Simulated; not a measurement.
Input for the program (plane-wave DFT, PAW):

```yaml
crystal:
  lattice:
    - [4.41273572, 0.0, 0.04258]
    - [0.0, 4.35014312, 0.0]
    - [0.04258, 0.0, 4.37607434]
  atoms:
    - { symbol: Cs, position: [0.505677709, 0.5, 0.4958282432] }
    - { symbol: Au, position: [-0.005677709, 0.0, 0.0041717568] }
basis:
  ecutwfc: 420
kpoints:
  mp_grid: { grid: [6, 6, 6] }
hamiltonian:
  xc: pbe
scf:
  occupations: { method: gaussian, width: 0.02 }
output:
  forces: true
  stress: true
  eigenvalues: true
```

It can be run as
```bash
dft run input.yaml --threads 1 --pin off --backend cpu --events-out ev --progress --plain --runs-dir out  # memory cap (--max-ram) not shown
```

Method: DFT PBE, scalar-relativistic, plane waves, PAW.

Part of what the program printed, abridged:

```
Pseudopotentials: kind: paw
Pseudopotential: Cs, paw, valence charge 9, recommended cutoff 420 eV (normal)
Pseudopotential: Au, paw, valence charge 19, recommended cutoff 420 eV (normal)
Functional definition: PBE
Crystal: 2 atoms, lattice volume = 83.995 Å³
Basis set: ecut = 420 eV, 1653 PW (Γ), exchange–correlation on 60×60×60 points (8 copies of the dense FFT grid, shifted against one another)
Bands: 18, of which v1, the nominal top of the filled ones, is band 14 counted from 1 (13 counted from 0)
Symmetry: 2 space group operations
Space group: Pm (ITA 6), of the structure as read, at distance tolerance 4.4e-5 Å
k-points: 80 of 216 (time reversal used)
Initial density: superposition of atomic densities (neutral atoms: chi_scale 0, normalization atom), corrected by the library's trained network
Initial wavefunctions: pseudopotential atomic-orbital guess
Functional: x = pbe(κ = 0.804, μ = 0.21951497), c = pbe(β = 0.06672455)
SCF iter   1: F=—  HF=-18820.728415 eV  |F-HF|=—  |Δ(HF+E_count)|=         —  Δρ=7.50e-4  dr2=3.87e-4  ethr=1.77e-3  ⟨swp⟩=6.2  Hψ=7589  notcnv=0
SCF iter   2: F=—  HF=-18820.730024 eV  |F-HF|=—  |Δ(HF+E_count)|=   1.61e-3  Δρ=3.60e-4  dr2=1.07e-4  ethr=1.38e-6  ⟨swp⟩=2.6  Hψ=3620  notcnv=0
SCF iter   3: F=—  HF=-18820.730215 eV  |F-HF|=—  |Δ(HF+E_count)|=   1.91e-4  Δρ=2.32e-4  dr2=4.38e-5  ethr=3.81e-7  ⟨swp⟩=2.0  Hψ=1909  notcnv=0
SCF iter   4: F=—  HF=-18820.730378 eV  |F-HF|=—  |Δ(HF+E_count)|=   1.63e-4  Δρ=5.22e-5  dr2=1.69e-6  ethr=1.56e-7  ⟨swp⟩=2.0  Hψ=2473  notcnv=0
SCF iter   5: F=—  HF=-18820.730380 eV  |F-HF|=—  |Δ(HF+E_count)|=   2.22e-6  Δρ=1.59e-5  dr2=2.10e-7  ethr=6.03e-9  ⟨swp⟩=2.0  Hψ=1936  notcnv=0
SCF iter   6: F=-18820.730380 eV  HF=-18820.730380 eV  |F-HF|=5.29e-9  |Δ(HF+E_count)|=   1.32e-7  Δρ=2.14e-6  dr2=3.69e-9  ethr=3.57e-10  ⟨swp⟩=5.7  Hψ=6126  notcnv=0
SCF 1 converged in 6 iterations: F = -18820.730380 eV  dr2 = 3.69e-9
SCF converged after 6 iterations
Free energy (F): -18820.730380 eV
Harris-Foulkes:  -18820.730380 eV  (|F-HF|=5.29e-9)
Internal energy: -18820.730380 eV  (E = F + TS)
E sigma→0 (E₀):  -18820.730380 eV
Fermi energy:    6.721001 eV
--- Per-component energies (eV) ---
  E_band       = -477.743937
  E_kinetic    = 750.634300
  E_local      = -3426.090929  (includes V_loc(G=0)·N_el)
  E_nonlocal   = 103.373345
  E_hartree    = 1440.377412
  E_xc         = -402.491073
  E_vxc        = -401.547704  (∫ρ·V_xc dr)
  E_paw        = -14774.269445  (= ΣΔE_a)
  E_vpaw       = -384.870634  (= ΣTr[D̂ρ^β])
  E_aug_tail   = 0.001417  (compensation charges beyond the density's cutoff)
  E_ewald      = -2512.265407
  E_smearing   =  0.000000  (= −TS)
--- Forces (eV/Å), atoms counted from 1 ---
  atom   1  Cs    -0.03369174     0.00000000     0.02605010
  atom   2  Au     0.03365999     0.00000000    -0.02602828
--- Stress (GPa, compression-positive) ---
       -0.128586       0.000000      -0.124181
        0.000000       0.063084       0.000000
       -0.124181       0.000000      -0.017535
  P = ⅓ Tr σ = -0.0277 GPa (-0.277 kbar)
--- Band table (eV; the first three rows and the last of 80) ---
  k-point 0: bands = ["-97.1697", "-48.6283", "-48.6234", "-48.6226", "-15.3028", "-1.9279", "-1.9127", "-1.9038", "3.4064", "3.9270", "3.9287", "4.2560", "4.2562", "4.2785", "10.2407", "10.2417", "12.3575", "12.4664"]
  k-point 1: bands = ["-97.1697", "-48.6284", "-48.6235", "-48.6226", "-15.2932", "-2.0922", "-1.9163", "-1.8936", "3.7308", "3.9466", "4.0195", "4.2561", "4.2614", "4.2782", "9.8701", "10.2516", "11.7021", "11.8601"]
  k-point 2: bands = ["-97.1697", "-48.6284", "-48.6236", "-48.6226", "-15.2739", "-2.4119", "-1.8956", "-1.8729", "3.9850", "4.1345", "4.2582", "4.2678", "4.2834", "4.6009", "8.3071", "10.2716", "10.9073", "11.0590"]
  k-point 79: bands = ["-97.1697", "-48.6286", "-48.6237", "-48.6229", "-15.1947", "-2.3487", "-2.3305", "-2.3029", "4.2418", "4.2482", "4.2540", "4.4513", "4.4697", "6.1805", "7.9403", "7.9918", "8.0092", "14.6498"]
```

The calculation finished and met its thresholds.

Spin–orbit coupling is left out, which can shift energies with elements as heavy as these.

Time and hardware: the PBE single point behind this (2 atoms in its input) took 4.4 s of wall time on one thread (processor not recorded). The program was a development build.
